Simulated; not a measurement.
Crystal: LiF (Griceite).

```
CELL_PARAMETERS angstrom
0.00000 2.01400 2.01400
2.01400 0.00000 2.01400
2.01400 2.01400 0.00000
ATOMIC_POSITIONS crystal
F 0.50000 0.50000 0.50000
Li 0.00000 0.00000 0.00000
```

Base run:

- Program: an electronic-structure code
- Functional: PBEsol
- Potentials or basis: all-electron LAPW, scalar-relativistic
- Cutoff: 287 eV
- Density cutoff: 1149 eV
- Basis error allowed: 0.001 eV/atom
- k mesh: 11 × 11 × 11
- Occupations: fermi-dirac, width 0.05 eV
- Spin: no spin polarisation

Its results: band gap on the k mesh 8.90 eV, direct; pressure -1.2 GPa.

**Question.** The run is repeated on the same cell with these changes: functional from PBEsol to r2SCAN. What comes out?

**Answer.** Band gap on the k mesh 10.06 eV, direct; pressure -2.1 GPa.

r2SCAN gives the wider gap, since meta-GGAs in the generalised Kohn-Sham scheme recover part of the derivative discontinuity.

Not every run made on this cell is shown here.

Wall times with 2 atoms in the input: PBEsol band structure, 4.5 s; r2SCAN band structure, 7.9 s. They ran on one thread of AMD EPYC 7R43 (Zen 3). The times give a sense of scale, and aren't a controlled comparison. The hosts were shared with other jobs. The program was a development build.
